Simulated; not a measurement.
# NiS: ground-state runs

What state does NiS reach in the cell shown? Runs: collinear moments without spin-orbit coupling. The runs shown use PAW.

Computed with an electronic-structure code (DFT, PBE, PAW with the program's default frozen-core files, scalar-relativistic, unless a step's input says otherwise).

## Step 1: The system as given

It takes space group P6_3/mmc (No. 194, hexagonal). Conventional cell: a = 3.425 Å, b = 3.425 Å, c = 5.340 Å, α = 90.00°, β = 90.00°, γ = 120.00°. Ni (site symmetry -3m) is surrounded by 6 S at 2.39 Å and 2 Ni at 2.67 Å. S (site symmetry -6m2) has 6 Ni at 2.39 Å as nearest neighbours.

Structure file:

```xyz
4
Lattice="3.4250 0.0000 0.0000 -1.7125 2.9661 0.0000 0.0000 0.0000 5.3400" Properties=species:S:1:pos:R:3 pbc="T T T"
Ni    0.0000    0.0000    0.0000
Ni    0.0000    0.0000    2.6700
S     0.0000    1.9774    1.3350
S     1.7125    0.9887    4.0050
```

Atoms are numbered in the order of the input: Ni1, Ni2, S3, S4.

## Step 2: Collinear moments without spin-orbit coupling, PAW

The input, input.yaml:

```yaml
crystal:
  lattice:
    - [3.425, 0.0, 0.0]
    - [-1.7125, 2.966137008, 0.0]
    - [0.0, 0.0, 5.34]
  atoms:
    - { symbol: Ni, position: [0.0, 0.0, 0.0], spin: 1.5 }
    - { symbol: Ni, position: [0.0, 0.0, 0.5], spin: 1.5 }
    - { symbol: S, position: [0.3333333333, 0.6666666667, 0.25] }
    - { symbol: S, position: [0.6666666667, 0.3333333333, 0.75] }
magnetization:
  spin_polarized: true
kpoints:
  mp_grid: { grid: [10, 10, 6] }
scf:
  occupations: { method: fermi_dirac, width: 0.025 }
  lower_state_search: "off"
hamiltonian:
  xc: pbe
  pseudopotentials: { kind: paw }
output:
  forces: true
  stress: true
  eigenvalues: true
  write_density: true
  write_potential: true
  elf: true
  volumetric_format: npy
```

Started as:

```console
$ dft run input.yaml --threads 2 --pin off --max-ram 6144MiB --backend cpu --events-out ev --progress --plain --runs-dir out
```

The log of the run:

```text
Engine: dft
Pseudopotentials: kind: paw
Pseudopotential: Ni, paw, valence charge 18, recommended cutoff 420 eV (normal)
Pseudopotential: S, paw, valence charge 6, recommended cutoff 420 eV (normal)
Functional definition: PBE
  parameter kappa = 0.804
  parameter beta = 0.06672455060314922
  exchange = pbe_x(kappa = kappa, mu = beta*pi^2/3)
  correlation = pbe_c(beta = beta)
Crystal: 4 atoms, lattice volume = 54.249 Å³
Basis set: ecut = 420 eV, 1085 PW (Γ), exchange–correlation on 48×48×72 points (8 copies of the dense FFT grid, shifted against one another)
Bands: 31, of which v1, the nominal top of the filled ones, is band 24 counted from 1 (23 counted from 0)
Symmetry: 24 space group operations
Space group: P63/mmc (ITA 194), of the structure as read, at distance tolerance 3.8e-5 Å
Magnetic group: BNS 194.263 (UNI 1493), of the structure as read, at distance tolerance 3.8e-5 Å
k-points: 56 of 600
Non-local potential: Ni, projectors of the file, l = 0: 3, l = 1: 2, l = 2: 3, l = 3: 1
Non-local potential: S, projectors of the file, l = 0: 2, l = 1: 2, l = 2: 2
PAW form: soft (Blöchl's): semilocal exchange-correlation on the pseudo side does not see the compensation charge
PAW one-centre angular grid: Ni, 590 points (default); XC on 64 Gauss nodes
PAW one-centre angular grid: S, 110 points (default); XC on 64 Gauss nodes
Initial density: superposition of atomic densities (chi_scale 0.1, normalization cell)
Starting moments: Σ|m| = 3 μB on 2 of 4 sites
Initial wavefunctions: pseudopotential atomic-orbital guess
Functional: x = pbe(κ = 0.804, μ = 0.2195149727645171), c = pbe(β = 0.06672455060314922)
SCF iter   1: F=—  HF=-13485.155254 eV  |F-HF|=—  |Δ(HF+E_count)|=         —  Δρ=1.60e-1 (↑2.94e-2 ↓1.60e-1)  dr2=8.80e0  dr2_m=3.99e0  M=0.879 μB ∫|m|=0.899 μB  β_m=0.30  ethr=3.10e-3  ⟨swp⟩=5.9  Hψ=13855  notcnv=0
preconditioner: auto → Kerker (q_TF=auto, 2.673 Å⁻¹)  [metal: Δε(μ)=0.013 eV  Ē_g=9.601 eV  σ=0.025 eV  W_gap=0.13  n_scr=22 (ndim 8)  ℏωp=28.5 eV  f_vac=0.000  D(μ)=2.65/eV (n_scr^D=22)]
spin=Collinear: Kerker preconditioning applied to the charge; magnetization (m = ρ↑ − ρ↓) channel mixes plain (no charge-response kernel on spin).
SCF iter   2: F=—  HF=-13484.546971 eV  |F-HF|=—  |Δ(HF+E_count)|=   6.08e-1  Δρ=6.29e-2 (↑6.29e-2 ↓4.60e-2)  dr2=3.47e-1  dr2_m=1.27e0  M=1.186 μB ∫|m|=1.198 μB  β_m=0.30  ethr=3.10e-3  ⟨swp⟩=3.4  Hψ=7864  notcnv=0  defer=184
SCF iter   3: F=—  HF=-13484.530875 eV  |F-HF|=—  |Δ(HF+E_count)|=   1.61e-2  Δρ=5.81e-2 (↑3.89e-2 ↓5.81e-2)  dr2=4.48e-1  dr2_m=1.09e0  M=0.923 μB ∫|m|=0.941 μB  β_m=0.30  ethr=7.23e-4  ⟨swp⟩=2.6  Hψ=6768  notcnv=0  defer=162
SCF iter   4: F=—  HF=-13484.495335 eV  |F-HF|=—  |Δ(HF+E_count)|=   3.55e-2  Δρ=4.26e-2 (↑4.26e-2 ↓2.07e-2)  dr2=2.32e-1  dr2_m=4.84e-1  M=0.981 μB ∫|m|=0.993 μB  β_m=0.30  ethr=7.23e-4  ⟨swp⟩=2.7  Hψ=5584  notcnv=0  defer=162
SCF iter   5: F=—  HF=-13484.527993 eV  |F-HF|=—  |Δ(HF+E_count)|=   3.27e-2  Δρ=3.33e-2 (↑3.33e-2 ↓2.55e-2)  dr2=3.69e-2  dr2_m=4.26e-1  M=0.810 μB ∫|m|=0.829 μB  β_m=0.30  ethr=4.83e-4  ⟨swp⟩=2.0  Hψ=4928  notcnv=0  defer=166
SCF iter   6: F=—  HF=-13484.557726 eV  |F-HF|=—  |Δ(HF+E_count)|=   2.97e-2  Δρ=2.66e-2 (↑2.66e-2 ↓2.53e-2)  dr2=1.78e-3  dr2_m=3.34e-1  M=0.688 μB ∫|m|=0.712 μB  β_m=0.30  ethr=7.69e-5  ⟨swp⟩=2.1  Hψ=5512  notcnv=0  defer=166
SCF iter   7: F=—  HF=-13484.579046 eV  |F-HF|=—  |Δ(HF+E_count)|=   2.13e-2  Δρ=2.34e-2 (↑2.08e-2 ↓2.34e-2)  dr2=4.03e-3  dr2_m=2.42e-1  M=0.611 μB ∫|m|=0.633 μB  β_m=0.30  ethr=3.71e-6  ⟨swp⟩=2.6  Hψ=5396  notcnv=0  defer=166
Mixer restart at iter 7: flushing history
spin-set hold released at iteration 7 (site moments contracting): the magnetisation degrees of freedom join the quasi-Newton model from the next iteration; the mixer history was flushed
SCF iter   8: F=—  HF=-13484.594509 eV  |F-HF|=—  |Δ(HF+E_count)|=   1.55e-2  Δρ=1.89e-2 (↑1.80e-2 ↓1.89e-2)  dr2=1.14e-3  dr2_m=1.68e-1  M=0.557 μB ∫|m|=0.575 μB  β_m=0.45  ethr=3.71e-6  ⟨swp⟩=2.3  Hψ=5525  notcnv=0  defer=166
SCF iter   9: F=—  HF=-13484.633632 eV  |F-HF|=—  |Δ(HF+E_count)|=   3.91e-2  Δρ=1.42e-2 (↑5.14e-3 ↓1.42e-2)  dr2=3.30e-2  dr2_m=4.52e-2  M=0.286 μB ∫|m|=0.301 μB  β_m=0.48  ethr=2.37e-6  ⟨swp⟩=2.5  Hψ=6514  notcnv=0  defer=166
SCF iter  10: F=—  HF=-13484.640944 eV  |F-HF|=—  |Δ(HF+E_count)|=   7.31e-3  Δρ=4.73e-3 (↑4.73e-3 ↓3.13e-3)  dr2=1.28e-3  dr2_m=7.45e-3  M=0.105 μB ∫|m|=0.120 μB  β_m=0.74  ethr=2.37e-6  ⟨swp⟩=2.6  Hψ=7743  notcnv=0  defer=154
SCF iter  11: F=—  HF=-13484.646166 eV  |F-HF|=—  |Δ(HF+E_count)|=   5.22e-3  Δρ=1.82e-3 (↑1.38e-3 ↓1.82e-3)  dr2=2.75e-3  dr2_m=4.10e-4  M=0.024 μB ∫|m|=0.028 μB  β_m=0.87  ethr=2.37e-6  ⟨swp⟩=2.0  Hψ=6305  notcnv=0  defer=154
SCF iter  12: F=—  HF=-13484.646464 eV  |F-HF|=—  |Δ(HF+E_count)|=   2.99e-4  Δρ=1.24e-3 (↑1.24e-3 ↓5.60e-4)  dr2=1.93e-4  dr2_m=3.96e-4  M=0.022 μB ∫|m|=0.024 μB  β_m=0.82  ethr=2.37e-6  ⟨swp⟩=2.2  Hψ=4959  notcnv=0  defer=154
SCF iter  13: F=—  HF=-13484.646575 eV  |F-HF|=—  |Δ(HF+E_count)|=   1.11e-4  Δρ=1.35e-4 (↑1.35e-4 ↓1.00e-4)  dr2=1.15e-5  dr2_m=1.98e-6  M=0.001 μB ∫|m|=0.001 μB  β_m=0.91  ethr=4.02e-7  ⟨swp⟩=1.9  Hψ=5239  notcnv=0  defer=154
SCF iter  14: F=—  HF=-13484.646576 eV  |F-HF|=—  |Δ(HF+E_count)|=   1.31e-6  Δρ=1.27e-4 (↑3.59e-5 ↓1.27e-4)  dr2=7.47e-6  dr2_m=1.80e-6  M=0.001 μB ∫|m|=0.002 μB  β_m=0.95  ethr=2.39e-8  ⟨swp⟩=2.8  Hψ=5689  notcnv=0  defer=154
SCF iter  15: F=—  HF=-13484.646576 eV  |F-HF|=—  |Δ(HF+E_count)|=   3.00e-7  Δρ=2.79e-5 (↑2.79e-5 ↓1.09e-5)  dr2=1.59e-7  dr2_m=1.77e-7  M=0.000 μB ∫|m|=0.000 μB  β_m=0.98  ethr=1.56e-8  ⟨swp⟩=2.1  Hψ=4185  notcnv=0  defer=154
iter 16 did not close the SCF: its close was put off for a magnetic moment that had not settled (scf_convergence_deferred on its scf_iter line)
SCF iter  16: F=-13484.646576 eV  HF=-13484.646576 eV  |F-HF|=1.62e-8  |Δ(HF+E_count)|=   4.92e-8  Δρ=1.18e-5 (↑4.47e-6 ↓1.18e-5)  dr2=3.90e-8  dr2_m=3.04e-8  M=-0.000 μB ∫|m|=0.000 μB  β_m=0.99  ethr=2.08e-10  ⟨swp⟩=12.6  Hψ=23121  notcnv=0
iter 17 did not close the SCF: its close was put off for a magnetic moment that had not settled (scf_convergence_deferred on its scf_iter line)
SCF iter  17: F=-13484.646576 eV  HF=-13484.646576 eV  |F-HF|=5.82e-11  |Δ(HF+E_count)|=   1.32e-8  Δρ=1.43e-6 (↑6.28e-7 ↓1.43e-6)  dr2=1.07e-9  dr2_m=3.74e-10  M=0.000 μB ∫|m|=0.000 μB  β_m=0.99  ethr=8.11e-11  ⟨swp⟩=5.1  Hψ=18615  notcnv=0
iter 18 did not close the SCF: its close was put off for a magnetic moment that had not settled (scf_convergence_deferred on its scf_iter line)
SCF iter  18: F=-13484.646576 eV  HF=-13484.646576 eV  |F-HF|=9.82e-11  |Δ(HF+E_count)|=  3.66e-10  Δρ=7.30e-7 (↑2.55e-7 ↓7.30e-7)  dr2=1.05e-10  dr2_m=1.03e-10  M=0.000 μB ∫|m|=0.000 μB  β_m=0.91  ethr=2.23e-12  ⟨swp⟩=4.2  Hψ=16942  notcnv=0
SCF iter  19: F=-13484.646576 eV  HF=-13484.646576 eV  |F-HF|=0.00e0  |Δ(HF+E_count)|=  2.36e-11  Δρ=9.03e-8 (↑2.85e-8 ↓9.03e-8)  dr2=3.63e-12  dr2_m=1.13e-12  M=0.000 μB ∫|m|=0.000 μB  ethr=1.00e-12  ⟨swp⟩=4.0  Hψ=15635  notcnv=0
WARN: the starting moments were not kept: the SCF closed with an absolute magnetisation of 1.3e-6 μB, where they sum to 3 μB in size (2 sites). That is at most 0.1 of that sum. Measured as dr2_m measures the in/out step, that magnetisation stands 1.4e-12 eV from none, at or under the dr2_threshold of 1.0e-7 eV: it is no larger than a step whose dr2_m would equal this threshold. The system may hold no moment; this SCF shows only that its start led to no more than that. To try another start: raise the starting moments (crystal.atoms[].spin, magnetization.per_species, magnetization.initial_magnetization, or on a non-collinear deck that types none of these the spinor_matrix: blocks that start its atoms; where the total moment is fixed, keep their sum and leave initial_magnetization as it is; typed ones take the place of any that the run laid by itself, positive ones on a crystal's lanthanoids without a Hubbard term where scf.initial_density.shell_occupations: [] is typed) or, if the notice of its spin-set hold's release reads "site moments contracting" or "site moments show no strong build", lengthen the hold (scf.mixing.spin_hold: { on: { confirm: 4 } }). Each may lead to a state that holds a moment. A second SCF, from the converged charge density, with the starting moments and any scf.initial_density.shell_occupations laid on it anew, would have followed, and was not run: the deck does not ask for one (magnetization.retry_lost_moments is false, the default). To let it run, set magnetization.retry_lost_moments: true and run the deck again, where that key's refused combinations let it; where memory then withholds it, that run's warning says so.
SCF 1 converged in 19 iterations: F = -13484.646576 eV  dr2 = 3.63e-12
SCF converged after 19 iterations
Magnetization: 0.0000 μB (24.0000 up, 24.0000 down)
Absolute magnetization: 0.0000 μB (∫|ρ↑−ρ↓|, with the PAW one-centre terms)
Spin contamination: 0.0000 ħ² per cell (⟨S²⟩ above its minimum at these occupations)
Per-site moments (μB) at R_I (Å): [(5.130722016556957e-7, 0.9841763609148467), (5.1307220175687e-7, 0.9841763609148467), (-3.831768594800628e-8, 0.9841763609148467), (-3.8317686111443865e-8, 0.9841763609148467)]
Free energy (F): -13484.646576 eV
Harris-Foulkes:  -13484.646576 eV  (|F-HF|=0.00e0)
Internal energy: -13484.641852 eV  (E = F + TS)
E sigma→0 (E₀):  -13484.644214 eV
Entropy (-TS):   -0.004724 eV (-1.181 meV/atom)
Fermi energy:    12.998635 eV
--- Per-component energies (eV) ---
  E_band       = -694.899516
  E_kinetic    = 779.457822
  E_local      = -8978.298928  (includes V_loc(G=0)·N_el)
  E_nonlocal   = 1340.997969
  E_hartree    = 3816.582353
  E_xc         = -362.595375
  E_vxc        = -392.192894  (∫ρ·V_xc dr)
  E_paw        = -4469.759606  (= ΣΔE_a)
  E_vpaw       = -1078.028935  (= ΣTr[D̂ρ^β])
  E_aug_tail   = 0.000939  (compensation charges beyond the density's cutoff)
  E_ewald      = -5611.027025
  E_smearing   = -0.004724  (= −TS)
  E_closure    = -0.000000  (closes the sum)
  Σ components = -13484.646576   (vs F -13484.646576, Δ=0.00e0)
--- Forces (eV/Å), atoms counted from 1 ---
  atom   1  Ni     0.00000000    -0.00000000     0.00000000
  atom   2  Ni    -0.00000000    -0.00000000     0.00000000
  atom   3  S      0.00000000     0.00000000     0.00000000
  atom   4  S     -0.00000000    -0.00000000     0.00000000
  max |Σ_I F_I| component: 1.85e-17 eV/Å
--- Stress (GPa, compression-positive) ---
       -0.524186      -0.000000      -0.000000
       -0.000000      -0.524186      -0.000000
        0.000000      -0.000000      -4.440269
  P = ⅓ Tr σ = -1.8295 GPa (-18.295 kbar)
--- Band table (eV; the first three rows and the last of 112) ---
  k-point 0 ↑: bands = ["-90.3441", "-90.3398", "-50.8103", "-50.7554", "-50.7502", "-50.7502", "-50.7451", "-50.7451", "-2.7580", "-0.4999", "5.2619", "8.2743", "8.2743", "9.8775", "10.5818", "10.5818", "10.7281", "10.7281", "11.4368", "11.4368", "11.5516", "11.5516", "12.0426", "12.5612", "14.5313", "14.5313", "16.6886", "17.3171", "19.7441", "19.7441", "23.0603"]
  k-point 1 ↑: bands = ["-90.3438", "-90.3401", "-50.8066", "-50.7590", "-50.7498", "-50.7498", "-50.7455", "-50.7455", "-2.6519", "-0.7361", "5.6642", "8.3618", "8.3618", "9.8128", "10.2561", "10.2561", "10.6316", "10.6316", "11.3503", "11.3503", "11.6357", "12.0928", "12.0928", "12.3699", "14.4253", "14.4253", "16.9421", "17.7726", "19.7905", "19.7905", "22.2528"]
  k-point 2 ↑: bands = ["-90.3430", "-90.3409", "-50.7966", "-50.7691", "-50.7489", "-50.7489", "-50.7464", "-50.7464", "-2.3424", "-1.2752", "6.6839", "8.6209", "8.6209", "9.2329", "9.6016", "9.6016", "10.7714", "10.7714", "11.1841", "11.1841", "11.2298", "11.9237", "12.8659", "12.8659", "14.1027", "14.1027", "17.5807", "18.4656", "19.9798", "19.9798", "21.1640"]
  k-point 55 ↓: bands = ["-90.3418", "-90.3418", "-50.7824", "-50.7824", "-50.7504", "-50.7504", "-50.7498", "-50.7498", "-0.4172", "-0.4172", "6.3551", "6.3551", "7.1196", "7.1196", "8.7622", "8.7622", "10.9935", "10.9935", "11.2565", "11.2565", "11.5836", "11.5836", "11.8918", "11.8918", "14.2555", "14.2555", "18.3050", "18.3050", "19.2848", "19.2848", "21.7742"]
```

Run time: 8 s. Hardware: 2 threads of Intel Xeon Platinum 8488C (Sapphire Rapids), shared host; peak memory 0.47 GiB.

In short: total moment 0.00 μB; site moments Ni1 0.00, Ni2 0.00, S3 0.00, S4 0.00 μB; pressure -1.83 GPa; no gap.

Density in a lattice plane of the grid's cell (edges 3.43 and 5.34 Å, at 0.000 of the third edge), which holds Ni.

Ten even steps from ' ' (0.15 e/Å³) to '@' (60.81 e/Å³):
```
++--..                      ..--
..                              
                                
                                
                                
                                
                                
..                              
++--..                      ..--
@@**::                      ::**
++--..                      ..--
..                              
                                
                                
                                
                                
                                
..                              
++--..                      ..--
@@**::                      ::**
```
Columns run along the first of these edges and rows up along the second, over one cell in 16 and 20 even steps from the bottom left corner. Atoms in the plane (fractional): Ni at (0.00, 0.00), Ni at (0.00, 0.50).

ELF in the same plane.

Ten even steps from ' ' (0.13) to '@' (0.73):
```
##**--..      ......      ..--**
==--..    ..--======--..    ..--
....    ..==**##%%##**==..    ..
      ..--**%%@@@@@@%%**--..    
    ..::==##%%@@@@@@%%##==::..  
      ..--**%%@@@@@@%%**--..    
....    ..==**######**==..    ..
==--..    ..--======--..    ..--
##**--..      ......      ..--**
@@##==::..              ..::==##
##**--..      ......      ..--**
==--..    ..--======--..    ..--
....    ..==**######**==..    ..
      ..--**%%@@@@@@%%**--..    
    ..::==##%%@@@@@@%%##==::..  
      ..--**%%@@@@@@%%**--..    
....    ..==**##%%##**==..    ..
==--..    ..--======--..    ..--
##**--..      ......      ..--**
@@%%++::..              ..::++%%
```
Columns run along the first of these edges and rows up along the second, over one cell in 16 and 20 even steps from the bottom left corner. Atoms in the plane (fractional): Ni at (0.00, 0.00), Ni at (0.00, 0.50).

Both are smooth fields of the valence electrons: close to the nuclei they are not physical.

The highest ELF values outside the cores: 0.87 on the S–Ni line, 0.8 Å from S; 0.87 in the shell around S, 0.7 Å from S.

## Step 3: Summary of results

| quantity | value |
| --- | --- |
| collinear moments without spin-orbit coupling (PAW) | pressure -1.83 GPa; largest moment 0.00 μB; gap none |

What this shows: This start lost its moments, so the planned magnetic runs were dropped; another start might keep them. Bands cross the Fermi level: the crystal is a metal at this level.
